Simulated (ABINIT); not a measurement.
Crystal: CsBr.

```
Cs Br
1.0
     4.32562    0.00000    0.00000
     0.00000    4.32562    0.00000
     0.00000    0.00000    4.32562
Cs Br
1 1
Direct
  0.00000 0.00000 0.00000
  0.50000 0.50000 0.50000
```

The cell comes from a database or a generator and needn't be the stable form of this composition.

| Item | Value |
| --- | --- |
| Program | ABINIT 10.8.3 (patched build) |
| Task | relaxation of cell and atoms |
| Functional | LDA |
| Potentials or basis | PseudoDojo NC SR LDA v0.4.1 standard |
| Cutoff | 653 eV |
| k mesh | 4 × 4 × 4 |
| Occupations | fermi-dirac, width 0.05 eV |
| Spin | no spin polarisation |

At the start: pressure -2.0 GPa; volume 40.47 Å³/atom.

Problem. How do energy, volume and symmetry change on relaxing?

Solution. Over 6 steps the energy falls by 35.6 meV/atom and the volume is 35.44 Å³/atom (-12.4 %); space group Pm-3m (No. 221, to 0.05 Å).

The path:
```
step  energy change (eV)  largest force (eV/Å)  pressure (GPa)  volume (Å³)
   1              0.0000                0.0000           -1.98        80.94
   2             -0.0060                0.0000           -1.92        80.45
   3             -0.0639                0.0000            0.91        68.19
   4             -0.0708                0.0000           -0.19        71.56
   5             -0.0713                0.0000           -0.01        70.93
   6             -0.0713                0.0000            0.00        70.89
```

Final structure:
```cif
data_structure
_symmetry_space_group_name_H-M 'P 1'
_symmetry_Int_Tables_number 1
_cell_length_a 4.1386
_cell_length_b 4.1386
_cell_length_c 4.1386
_cell_angle_alpha 90.000
_cell_angle_beta 90.000
_cell_angle_gamma 90.000
_cell_volume 70.89
loop_
_atom_site_label
_atom_site_type_symbol
_atom_site_fract_x
_atom_site_fract_y
_atom_site_fract_z
_atom_site_occupancy
Cs1 Cs 0.00000 0.00000 0.00000 1
Br1 Br 0.50000 0.50000 0.50000 1
```

The LDA cell relaxation behind this (2 atoms in its input) needed 68 s on one thread of Arm Neoverse V1. The command was `abinit run.abi > log 2>&1`. The host was shared with other jobs, which can slow a run.
